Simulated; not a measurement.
A plane-wave DFT run (scalar-relativistic PAW potentials unless the input names others): input and command.

```yaml
crystal:
  lattice:
    - [-1.4121491993, 1.4121491993, 1.4121491993]
    - [1.4121491993, -1.4121491993, 1.4121491993]
    - [1.4121491993, 1.4121491993, -1.4121491993]
  atoms:
    - { symbol: Mn, position: [0.0, 0.0, 0.0], spin: 0.94 }
basis:
  ecutwfc: 420
  ecutrho_ratio: 1
kpoints:
  mp_grid: { grid: [20, 20, 20] }
hamiltonian:
  xc: pbe
scf:
  occupations: { method: gaussian, width: 0.1 }
  max_iter: 75
output:
  forces: true
  eigenvalues: true
  stress: true
magnetization:
  spin_polarized: true
```

```bash
dft run input.yaml --threads 1 --pin off --max-ram 2560MiB --backend cpu --events-out ev --progress --plain --runs-dir out
```

Abridged log:
```
Basis set: ecut = 420 eV, 225 PW (Γ), exchange–correlation on 32×32×32 points (8 copies of the dense FFT grid, shifted against one another)
Bands: 12, of which v1, the nominal top of the filled ones, is band 8 counted from 1 (7 counted from 0)
Symmetry: 48 space group operations
k-points: 256 of 8000
SCF iter   1: F=—  HF=-3899.490727 eV  |F-HF|=—  |Δ(HF+E_count)|=         —  Δρ=1.48e-1 (↑1.48e-1 ↓5.70e-2) dr2=2.98e0  dr2_m=3.23e-1  M=0.365 μB ∫|m|=0.367 μB  β_m=0.30  ethr=3.10e-3  ⟨swp⟩=4.0  Hψ=28636  notcnv=0
Mixer restart at iter 1: flushing history
SCF iter   2: F=—  HF=-3897.967427 eV  |F-HF|=—  |Δ(HF+E_count)|=    1.52e0  Δρ=3.50e-2 (↑3.50e-2 ↓2.14e-2) dr2=3.73e-2  dr2_m=5.41e-2  M=0.855 μB ∫|m|=0.866 μB  β_m=0.28  ethr=3.10e-3  ⟨swp⟩=3.4  Hψ=16761  notcnv=0  defer=130
SCF iter   3: F=—  HF=-3898.219299 eV  |F-HF|=—  |Δ(HF+E_count)|=   2.52e-1  Δρ=2.40e-2 (↑2.40e-2 ↓1.67e-2) dr2=1.55e-2  dr2_m=2.96e-2  M=0.850 μB ∫|m|=0.864 μB  β_m=0.64  ethr=2.49e-4  ⟨swp⟩=2.5  Hψ=11994  notcnv=0  defer=146
SCF iter   4: F=—  HF=-3898.689888 eV  |F-HF|=—  |Δ(HF+E_count)|=   4.71e-1  Δρ=2.07e-2 (↑2.07e-2 ↓3.64e-3) dr2=3.41e-2  dr2_m=1.21e-2  M=0.913 μB ∫|m|=0.940 μB  β_m=0.82  ethr=1.04e-4  ⟨swp⟩=2.3  Hψ=11945  notcnv=0  defer=146
SCF iter   5: F=—  HF=-3898.715601 eV  |F-HF|=—  |Δ(HF+E_count)|=   2.57e-2  Δρ=4.19e-3 (↑4.19e-3 ↓2.71e-3) dr2=1.94e-4  dr2_m=1.22e-3  M=0.908 μB ∫|m|=0.939 μB  β_m=0.91  ethr=1.04e-4  ⟨swp⟩=2.4  Hψ=11882  notcnv=0  defer=152
SCF iter   6: F=—  HF=-3898.714402 eV  |F-HF|=—  |Δ(HF+E_count)|=   1.20e-3  Δρ=3.35e-3 (↑3.35e-3 ↓1.10e-3) dr2=1.61e-3  dr2_m=1.59e-4  M=0.911 μB ∫|m|=0.944 μB  β_m=0.96  ethr=1.29e-6  ⟨swp⟩=2.0  Hψ=12765  notcnv=0  defer=151
SCF iter   7: F=—  HF=-3898.715297 eV  |F-HF|=—  |Δ(HF+E_count)|=   8.94e-4  Δρ=1.54e-3 (↑1.54e-3 ↓6.19e-4) dr2=3.88e-4  dr2_m=2.56e-5  M=0.913 μB ∫|m|=0.946 μB  β_m=0.98  ethr=1.29e-6  ⟨swp⟩=2.2  Hψ=9278  notcnv=0  defer=151
SCF iter   8: F=—  HF=-3898.715420 eV  |F-HF|=—  |Δ(HF+E_count)|=   1.23e-4  Δρ=3.21e-4 (↑3.21e-4 ↓7.25e-5) dr2=6.95e-6  dr2_m=3.53e-6  M=0.914 μB ∫|m|=0.947 μB  β_m=0.99  ethr=1.29e-6  ⟨swp⟩=2.2  Hψ=8489  notcnv=0  defer=151
SCF iter   9: F=—  HF=-3898.715426 eV  |F-HF|=—  |Δ(HF+E_count)|=   6.07e-6  Δρ=4.39e-5 (↑4.39e-5 ↓1.02e-5) dr2=2.25e-7  dr2_m=3.53e-8  M=0.914 μB ∫|m|=0.947 μB  β_m=0.99  ethr=4.63e-8  ⟨swp⟩=2.3  Hψ=8363  notcnv=0  defer=151
SCF iter  10: F=—  HF=-3898.715426 eV  |F-HF|=—  |Δ(HF+E_count)|=   1.02e-7  Δρ=2.16e-6 (↑2.16e-6 ↓8.11e-7) dr2=3.15e-10  dr2_m=1.90e-10  M=0.914 μB ∫|m|=0.947 μB  β_m=1.00  ethr=1.50e-9  ⟨swp⟩=2.4  Hψ=8731  notcnv=0  defer=151
SCF iter  11: F=-3898.715426 eV  HF=-3898.715426 eV  |F-HF|=1.21e-10  |Δ(HF+E_count)|=  6.27e-10  Δρ=8.84e-7 (↑8.84e-7 ↓5.03e-7) dr2=1.57e-10  dr2_m=4.23e-12  M=0.914 μB ∫|m|=0.947 μB  ethr=2.10e-12  ⟨swp⟩=2.5  Hψ=19955  notcnv=0
SCF 1 converged in 11 iterations: F = -3898.715426 eV  dr2 = 1.57e-10
SCF converged after 11 iterations
Magnetization: 0.9144 μB (7.9572 up, 7.0428 down)
Absolute magnetization: 0.9473 μB (∫|ρ↑−ρ↓|, with the PAW one-centre terms)
Spin contamination: 0.0077 ħ² per cell (⟨S²⟩ above its minimum at these occupations)
Per-site moments (μB) at R_I (Å): [(0.91846605, 1.00893959)]
Free energy (F): -3898.715426 eV
Harris-Foulkes:  -3898.715426 eV  (|F-HF|=1.21e-10)
Internal energy: -3898.704573 eV  (E = F + TS)
E sigma→0 (E₀):  -3898.710000 eV
Entropy (-TS):   -0.010853 eV (-10.853 meV/atom)
Fermi energy:    19.469798 eV
--- Forces (eV/Å), atoms counted from 1 ---
  atom   1  Mn     0.00000000     0.00000000     0.00000000
--- Stress (GPa, compression-positive) ---
       -4.872072       0.000000       0.000000
        0.000000      -4.872072       0.000000
        0.000000       0.000000      -4.872072
  P = ⅓ Tr σ = -4.8721 GPa (-48.721 kbar)
```

**Question.** Find the fault.

**Answer.** The fault is a density cutoff too low for products of the waves, which reach up to 4 times the waves' cutoff (basis.ecutrho_ratio: not typed → 1, the first being the value of the sound run). Setting it back cures it. The log, from which this was withheld above, says: «Warning: basis.ecutrho_ratio = 1 (ecutrho = 420 eV) is below the records' recommended 1680 eV» «settings of this run that can trade accuracy for cost: basis.ecutrho_ratio < 4. Do not mix this run's numbers with those of runs without the same settings; the input reference describes each key» The run converged all the same, with an energy at zero smearing 26.40 meV/atom below the reference's, pressure -4.87 GPa, largest force 0.000 eV/Å, no gap on the mesh, so convergence alone doesn't show that an input is right. A reference run from the same start on usual settings converged with pressure -6.79 GPa, largest force 0.000 eV/Å, no gap on the mesh.

Time: 9.5 s on 1 thread of Arm Neoverse V2, with other jobs on the host, peak memory 0.34 GiB.